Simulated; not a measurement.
Runs of the program on LaSe. The structure is cubic, space group Fm-3m (No. 225). The conventional cell has a = 6.060 Å, b = 6.060 Å, c = 6.060 Å, α = 90.00°, β = 90.00°, γ = 90.00°. La (site symmetry m-3m) has 6 Se at 3.03 Å as nearest neighbours. Se (site symmetry m-3m) is surrounded by 6 La at 3.03 Å.

```csv
task,level,potentials or basis,spin,U,cell,k mesh,cutoff (eV),smearing,hubbard projectors,double counting,driver,eos,gap on the mesh (eV),pressure (GPa)
ladder of functionals,r2SCAN+D3(BJ)-ATM,built-in PAW,off,-,as given,8 × 8 × 8,500,methfessel-paxton 0.1 eV,-,-,-,-,none,(a)
ladder of functionals,PBEsol+U,built-in PAW earlier set,off,La f U = 6 eV,cell strained at random at fixed volume,6 × 6 × 6,600,cold 0.15 eV,ortho-atomic (the default),fll (the default),-,-,none,0.0
single point,BHLYP,JTH PAW,off,-,as given,5 × 5 × 5,840,fermi-dirac 0.05 eV,-,-,calculator,-,none,3.9
relaxation of the atoms,PBEsol,built-in PAW,off,-,"atoms relaxed from: atoms moved at random, drawn with an rms of 0.02 Å",6 × 6 × 6,420,methfessel-paxton 0.1 eV,-,-,-,-,-,-1.6
single point,LDA+D3(BJ)-ATM,built-in PAW,"SOC, no magnetisation",-,as given,8 × 8 × 8,420,methfessel-paxton 0.1 eV,-,-,-,-,none,-5.4
single point,LDA+D3(BJ)+ATM,built-in PAW,"SOC, no magnetisation",-,as given,8 × 8 × 8,420,methfessel-paxton 0.1 eV,-,-,chain,-,none,-5.4
density of states,LDA+U,built-in PAW large core,off,La f U = 7 eV,as given,8 × 8 × 8,420,fermi-dirac 0.05 eV,ortho-atomic (the default),fll (the default),-,-,none,-1.5
```

Q: Fill in the values left out.

A: (a) 0.9.

Caveats: the PAW data sets come from PBE, with cores solved anew for the run's functional, which leaves a small shift of forces and pressure (some runs); the magnetic or orbital state may not be the lowest (some runs); pairwise dispersion overbinds metals, which lowers pressure and volume (some runs); U without spin polarisation on a metal has little footing (some runs); the thresholds are loose for stress (some runs); the dispersion damping was fitted for another functional or another form of the correction (some runs); the potentials were made for another functional, which shifts forces and pressure (some runs).

A k mesh can miss the band edges, and rows without SOC leave out spin-orbit coupling on La, Se.

A gap of «none» marks a metal or a gap under the smearing width.

The runs don't all hold the same shells in valence.

Runs at the PBE level aren't shown here.

Timing: 7 timed runs behind this (inputs of 2 atoms) needed 3.9 to 52 s of wall time each (median 7.3 s), on 1 to 2 threads of Arm Neoverse V2. For example: PBEsol relaxation, 31 s on one thread; BHLYP single point, 52 s on 2 threads. This isn't a like-for-like benchmark. The hosts were shared, and the program was a development build.
